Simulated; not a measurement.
Runs of the program on Os. The structure is hexagonal, space group P6_3/mmc (No. 194). The conventional cell has a = 2.734 Å, b = 2.734 Å, c = 4.320 Å, α = 90.00°, β = 90.00°, γ = 120.00°. Around Os (site symmetry -6m2) lie 12 Os at 2.68 to 2.73 Å.

```csv
task,level,cell,k mesh,cutoff (eV),pressure (GPa),relaxed volume (Å³/atom)
band structure,r2SCAN,as given,11 × 11 × 6,295,1.1,-
relaxation of cell and atoms,BLYP+D3(BJ),relaxed,11 × 11 × 6,-,0.0,(b)
band structure,LDA,as given,11 × 11 × 6,295,-8.6,-
band structure,revPBE,as given,11 × 11 × 6,295,(a),-
relaxation of cell and atoms,PBEsol,relaxed,11 × 11 × 6,-,0.0,13.89
```

Alike in all rows: potentials or basis all-electron LAPW, scalar-relativistic; no spin polarisation; smearing fermi-dirac 0.05 eV; basis error allowed 0.001 eV/atom.

Question: Fill in the values left out.

Answer: (a) 11.7; (b) 14.22.

The runs don't all hold the same shells in valence.

Runs at the PBE level aren't shown here.

Timing: 5 timed runs behind this (inputs of 2 atoms) needed 39 s to 2.8 min of wall time each (median 63 s), on one thread of Arm Neoverse V1 or Intel Xeon at 2.5 GHz (Skylake/Cascade Lake). The hosts were shared, so the times are rough. The program was a development build.
